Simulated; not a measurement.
# Cs2SnI6: a trial structure relaxed, part 3 of 3

Aim: relax Cs2SnI6 from this start, structure reported for this formula (Fm-3m, No. 225), and see where it ends.

DFT PBE, scalar-relativistic, plane waves, PAW.

**4. Relaxation repeated from the new cell**

The COD entry's cell or inner coordinates are ideal or old and differ from later refinements, so a difference from it is no clean test against experiment.

Contents of input.yaml:

```yaml
crystal:
  lattice:
    - [0.0, 6.0188237552, 6.0188237552]
    - [6.0188237552, 0.0, 6.0188237552]
    - [6.0188237552, 6.0188237552, 0.0]
  atoms:
    - { symbol: Cs, position: [0.25, 0.25, 0.25] }
    - { symbol: Cs, position: [0.75, 0.75, 0.75] }
    - { symbol: Sn, position: [0.0, 0.0, 0.0] }
    - { symbol: I, position: [0.7581802852, 0.2418197148, 0.2418197148] }
    - { symbol: I, position: [0.2418197148, 0.7581802852, 0.2418197148] }
    - { symbol: I, position: [0.2418197148, 0.7581802852, 0.7581802852] }
    - { symbol: I, position: [0.7581802852, 0.2418197148, 0.7581802852] }
    - { symbol: I, position: [0.2418197148, 0.2418197148, 0.7581802852] }
    - { symbol: I, position: [0.7581802852, 0.7581802852, 0.2418197148] }
basis:
  ecutwfc: 420
kpoints:
  mp_grid: { grid: [6, 6, 6] }
hamiltonian:
  xc: pbe
scf:
  occupations: { method: gaussian, width: 0.01 }
output:
  forces: true
  stress: true
  eigenvalues: true
relax:
  adjacent_minimum: "off"
  f_tol: 0.01
  max_steps: 80
  cell: { stress_tol: 0.05 }
```

The run is started by

```
> dft run input.yaml --threads 1 --pin off --max-ram 2560MiB --backend cpu --events-out ev --progress --plain --runs-dir out
```

Log, shortened:

```text
Warning: RAYON_NUM_THREADS=1 ignored (pool sized by the plan → 1); use --threads N
[...]
Pseudopotentials: kind: paw
Pseudopotential: Cs, paw, valence charge 9, recommended cutoff 420 eV (normal), Cs.paw
Pseudopotential: Sn, paw, valence charge 14, recommended cutoff 420 eV (normal), Sn.paw
Pseudopotential: I, paw, valence charge 17, recommended cutoff 420 eV (normal), I.paw
Functional definition: PBE
[...]
Crystal: 9 atoms, lattice volume = 436.079 Å³
[...]
    - { symbol: Sn, position: [0.0, 0.0, 0.0] }
    - { symbol: I, position: [0.7581802852, 0.24181971479999997, 0.24181971479999997] }
    - { symbol: I, position: [0.24181971479999997, 0.7581802852, 0.24181971479999997] }
    - { symbol: I, position: [0.24181971480000009, 0.7581802851999999, 0.7581802851999999] }
    - { symbol: I, position: [0.7581802851999999, 0.24181971480000009, 0.7581802851999999] }
    - { symbol: I, position: [0.24181971479999997, 0.24181971479999997, 0.7581802852] }
    - { symbol: I, position: [0.7581802851999999, 0.7581802851999999, 0.24181971480000009] }
```

Wall time 73 s (1 thread of Arm Neoverse V2, shared host); peak memory 0.89 GiB.

Relaxation path:

```
step  E - E(step 1) (eV/cell)  largest force component (eV/Å)  pressure (GPa)  volume (Å³)
   1                   0.0000                          0.0016            0.00       436.08
   2                   0.0000                          0.0016            0.00       436.08
```

Step 1 is the start. Step 2 repeats the geometry before it on a plane-wave basis chosen anew for that cell, so its energy need not be comparable with the rows above.

Lengths and angles in the start's conventional setting:

|  | before | after | change |
| --- | --- | --- | --- |
| a (Å) | 12.038 | 12.038 | 0.0 % |
| b (Å) | 12.038 | 12.038 | 0.0 % |
| c (Å) | 12.038 | 12.038 | 0.0 % |
| volume (Å³/atom) | 48.45 | 48.45 | 0.0 % |
| shortest distance (Å) | 2.911 | 2.911 | 0.0 % |
| space group (0.01 Å) | Fm-3m | Fm-3m | same |

The run keeps the 48 symmetry operations of the start, so it could not have lowered the symmetry.

**5. Changing settings: mp_grid.grid [5, 5, 5], dr2_threshold 1.0e-11, f_tol 0.005, max_displacement 0.5**

input.yaml, as its differences from that of step 4:

```diff
@@ -18,3 +18,3 @@
 kpoints:
-  mp_grid: { grid: [6, 6, 6] }
+  mp_grid: { grid: [5, 5, 5] }
 hamiltonian:
@@ -23,10 +23,12 @@
   occupations: { method: gaussian, width: 0.01 }
+  convergence: { dr2_threshold: 1.0e-11 }
 output:
   forces: true
+  eigenvalues: true
   stress: true
-  eigenvalues: true
 relax:
   adjacent_minimum: "off"
-  f_tol: 0.01
+  f_tol: 0.005
   max_steps: 80
   cell: { stress_tol: 0.05 }
+  max_displacement: 0.5
```

The run is started by

```
> dft run input.yaml --threads 1 --pin off --max-ram 2560MiB --backend cpu --events-out ev --progress --plain --runs-dir out
```

Log, shortened:

```text
Warning: RAYON_NUM_THREADS=1 ignored (pool sized by the plan → 1); use --threads N
[...]
[... 5 set-up lines as earlier in the session ...]
[...]
Crystal: 9 atoms, lattice volume = 436.079 Å³
[...]
    - { symbol: Sn, position: [0.0, 0.0, 0.0] }
    - { symbol: I, position: [0.7581802852, 0.24181971479999997, 0.24181971479999997] }
    - { symbol: I, position: [0.24181971479999997, 0.7581802852, 0.24181971479999997] }
    - { symbol: I, position: [0.24181971480000009, 0.7581802851999999, 0.7581802851999999] }
    - { symbol: I, position: [0.7581802851999999, 0.24181971480000009, 0.7581802851999999] }
    - { symbol: I, position: [0.24181971479999997, 0.24181971479999997, 0.7581802852] }
    - { symbol: I, position: [0.7581802851999999, 0.7581802851999999, 0.24181971480000009] }
```

Wall time 54 s (1 thread of Arm Neoverse V2, shared host); peak memory 0.8 GiB.

```
    run     ending  energy change  pressure (GPa)  gap (eV)  force (eV/Å)  cycles  time
 step 4  converged              0             0.0      0.25          0.00       -  73 s
variant  converged   0.0 meV/atom             0.0      0.25          0.00       -  54 s
```

Changing the k-point mesh, convergence setting and walk settings hardly moves the energy: 0.0 meV/atom.

**6. Results**

The summary covers parts 1 to 3. Changes of volume or cell count from the first structure of part 1.

Formation energies count from the elements, computed with the same settings in runs not shown here.

| quantity | value |
| --- | --- |
| cell (conventional) | a = 12.038 Å, b = 12.038 Å, c = 12.038 Å, α = 90.00°, β = 90.00°, γ = 90.00° |
| space group | Fm-3m (No. 225) |
| volume | 48.45 Å³/atom |
| gap on the mesh | 0.25 eV |
| formation energy from the elements | -0.926 eV/atom |

The space group stayed Fm-3m, and from the first guess the volume went from 43.70 to 48.45 Å³/atom. With -0.93 eV/atom it lies under the elements, which doesn't yet make it stable against other compounds of them. Spin-orbit coupling is left out, which matters for the bands of I.
